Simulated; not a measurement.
Cd2Hg under strain

Theory: DFT PBE, scalar-relativistic, plane waves, PAW. Run with 420 eV cutoff, 10×10×4 k-mesh, Gaussian smearing of 0.10 eV, no spin polarisation.

The relaxed crystal:

```
Cd Hg
1.0
     4.03532    0.00000    0.00000
     0.00000    4.03532    0.00000
     0.00000    0.00000    8.80662
Cd Hg
4 2
Direct
  0.00000 0.00000 0.33369
  0.50000 0.50000 0.16631
  0.50000 0.50000 0.83369
  0.00000 0.00000 0.66631
  0.00000 0.00000 0.00000
  0.50000 0.50000 0.50000
```

Deformation: shear that moves c along a by the strain times its height over the a-b plane, the cell held and the atoms relaxed, all within the symmetry that the strain leaves. Energies are extrapolated to zero smearing. Stress is positive in compression, on the Cartesian axes of the cell above. On this cell's mesh the reference holds a stress of up to 0.32 GPa.

Spin–orbit coupling is left out, which can shift energies with elements as heavy as these.

| strain (%) | ΔE (meV/atom) | a (Å) | b (Å) | c (Å) | σxx (GPa) | σyy (GPa) | σzz (GPa) | σyz (GPa) | σxz (GPa) | σxy (GPa) |
| --- | --- | --- | --- | --- | --- | --- | --- | --- | --- | --- |
| +0.0 | 0.0 | 4.035 | 4.035 | 8.807 | -0.22 | -0.22 | 0.32 | 0.00 | 0.00 | 0.00 |
| +1.5 | 0.4 | 4.035 | 4.035 | 8.808 | -0.22 | -0.19 | 0.29 | 0.00 | -0.31 | 0.00 |
| +3.0 | 1.4 | 4.035 | 4.035 | 8.811 | -0.23 | -0.12 | 0.26 | 0.00 | -0.54 | 0.00 |
| +4.5 | ? | 4.035 | 4.035 | 8.816 | ? | ? | ? | ? | ? | ? |
| +6.0 | ? | 4.035 | 4.035 | 8.822 | ? | ? | ? | ? | ? | ? |

Problem. Fill in the row at +4.5 %.

Solution. ΔE 2.8 meV/atom; σxx -0.22 GPa; σyy -0.06 GPa; σzz 0.32 GPa; σyz 0.00 GPa; σxz -0.66 GPa; σxy 0.00 GPa.

Problem. Fill in the row at +6.0 %.

Solution. ΔE 4.4 meV/atom; σxx -0.18 GPa; σyy -0.02 GPa; σzz 0.42 GPa; σyz 0.00 GPa; σxz -0.77 GPa; σxy 0.00 GPa.

Wall times with 6 atoms in the input, where recorded: PBE single point, 23 s; PBE relaxation (4 runs), 1.7 min each. They ran on one thread (processor not recorded). Each time covers all that its run computed. The program was a development build.
